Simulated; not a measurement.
# Polymorphs of Hf

These are results of DFT PBEsol, scalar-relativistic, plane waves, PAW, not measurements. All cells share a 420 eV cutoff and Γ-centred k meshes spaced at most 0.3 Å⁻¹ (0.19 for metals, 2π included).

These are static lattice energies at zero pressure. Larger cells and other orderings weren't all tried, so the list isn't exhaustive. The k mesh leaves about 4 meV/atom of noise in metals. Spin–orbit coupling is left out. No run is spin-polarised.

```
 #                    started from         space group  atoms  V (Å³/atom)  ΔE (meV/atom)  gap on mesh (eV)
 1                   database cell  P6_3/mmc (No. 194)      2         21.6              0              0.00
 2              samarium (9R) type      R-3m (No. 166)      3         21.7             33              0.00
 3                   database cell    P6/mmm (No. 191)      3         21.4             34              0.00
 4                       dhcp type  P6_3/mmc (No. 194)      4         21.7             54              0.00
 5                   database cell     Fm-3m (No. 225)      1         21.6             69              0.00
 6                   database cell     Im-3m (No. 229)      1         21.3            164              0.00
 7        beta-tungsten (A15) type     Pm-3n (No. 223)      8         21.4            231              0.00
 8  black phosphorus type, changed       Fmmm (No. 69)      2         22.0            250              0.00
 9     alpha-gallium type, changed    I4/mmm (No. 139)      2         23.4            306              0.00
10           simple hexagonal type    P6/mmm (No. 191)      1         22.3            459              0.00
11                   beta-tin type  I4_1/amd (No. 141)      2         22.2            649              0.00
12               simple cubic type     Pm-3m (No. 221)      1         23.5           1086              0.00
13       alpha-boron type, changed      R-3m (No. 166)     12         27.3           1251              0.00
14          graphite type, changed  P6_3/mmc (No. 194)      4         25.4           1401              0.00
15       lonsdaleite type, changed    P6/mmm (No. 191)      2         29.5           1797              0.00
16                    diamond type     Fd-3m (No. 227)      2         32.3           2793              0.00
```

The lowest structure: Space group P6_3/mmc (No. 194), hexagonal, a = 3.160 Å, c = 4.998 Å. Hf has 12 Hf at 3.09–3.16 Å.

Space group P6_3/mmc (No. 194). a = 3.160 Å, b = 3.160 Å, c = 4.998 Å, α = 90.00°, β = 90.00°, γ = 120.00°
```json
{"atom": "Hf", "site": "2c", "symmetry": "-6m2", "x": "0.3333", "y": "0.6667", "z": "0.2500"}
```

The second: Space group R-3m (No. 166), trigonal, a = 3.152 Å, c = 22.652 Å. Around Hf on Wyckoff site a (1 atom of the primitive cell) lie 12 Hf at 3.10–3.15 Å; Hf on Wyckoff site c (2 atoms of the primitive cell) has 12 Hf at 3.10–3.15 Å.

Run times: 26 of the runs behind this (PBEsol cell relaxation) needed 4.7 s to 11 min of wall time each (median 99 s), on 1 to 4 threads of various Arm Neoverse and Intel Xeon processors (where recorded). Some hosts were shared with other jobs. The program was a development build.
